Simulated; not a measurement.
## Epitaxial strain in Pb₂O: moduli and critical thickness

Computed with DFT PBE, scalar-relativistic, plane waves, PAW. Settings: 420 eV cutoff, 8×8×8 k-mesh, Gaussian smearing of 0.10 eV, no spin polarisation.

Starting point, cell and atoms relaxed:

```
CELL_PARAMETERS angstrom
5.47537 0.00000 0.00000
0.00000 5.47537 0.00000
0.00000 0.00000 5.47537
ATOMIC_POSITIONS crystal
Pb 0.25000 0.25000 0.25000
Pb 0.75000 0.75000 0.25000
Pb 0.25000 0.75000 0.75000
Pb 0.75000 0.25000 0.75000
O 0.00000 0.00000 0.00000
O 0.50000 0.50000 0.50000
```

The a-b plane is strained alike in both directions, as on a substrate, while c and the atoms relax within the symmetry that the strain leaves. Stress is positive in compression; energies are free energies at the smearing used, per atom. In a metal the modulus and the response of c depend on the k mesh and the smearing, and in simple metals such as Al they can be off by tens of per cent.

Spin–orbit coupling is left out, which can shift energies with elements as heavy as these.

| strain (%) | c (Å) | σ in plane (GPa) | ΔE (meV/atom) |
| --- | --- | --- | --- |
| -4.5 | 5.8786 | 1.20 | 9.87 |
| -3.0 | 5.7404 | 0.85 | 4.50 |
| -1.5 | 5.6069 | 0.44 | 1.15 |
| +0.0 | 5.4754 | 0.01 | 0.00 |
| +1.5 | 5.3451 | -0.44 | 1.12 |
| +3.0 | 5.2151 | -0.87 | 4.41 |
| +4.5 | 5.0860 | -1.30 | 9.85 |

Get the biaxial modulus twice, from the stresses and from the energies of the innermost pair.

From stress: M = −Δσ/Δε = (0.44 − (-0.44)) / 0.030 = 29 GPa. Two in-plane directions each store σε/2, so the energy density is Mε²: M = (mean ΔE)/(V ε²) = 1.14 meV / (27.358 Å³ × 0.015²) × 0.16022 GPa Å³/meV = 30 GPa. The two agree.

How well does Mε², with M from the stresses, predict the outermost points?

10.1 meV predicted against 9.9 computed at -4.5 %; 10.1 meV predicted against 9.8 computed at +4.5 %. The departures hold terms beyond second order and the noise of the energies.

How does c respond, and up to what thickness can a film with 1 % or 2 % misfit stay coherent on a thick substrate?

c answers with ε_c = −1.59 ε. In an isotropic solid that ratio is 2ν/(1 − ν), so ν = r/(2 + r) = 0.44. A film of thickness h stores Mε²h per area, 2.9 mJ/m² per nm at 1 %. The Matthews–Blakeslee balance for pure edge misfit dislocations, h = b/(8πf(1 + ν)) × (ln(h/b) + 1), with b taken as the in-plane vector a = 5.48 Å, solved by iteration, gives 4.8 nm at f = 1 % and 1.5 nm at 2 %. This is an isotropic estimate in which the moduli cancel; the real Burgers vector, glide system, anisotropy and slow kinetics can shift it by a factor of a few, mostly upward.

Cost: 7 runs of about 24 core-minutes in all, on Arm Neoverse V1 (shared hosts).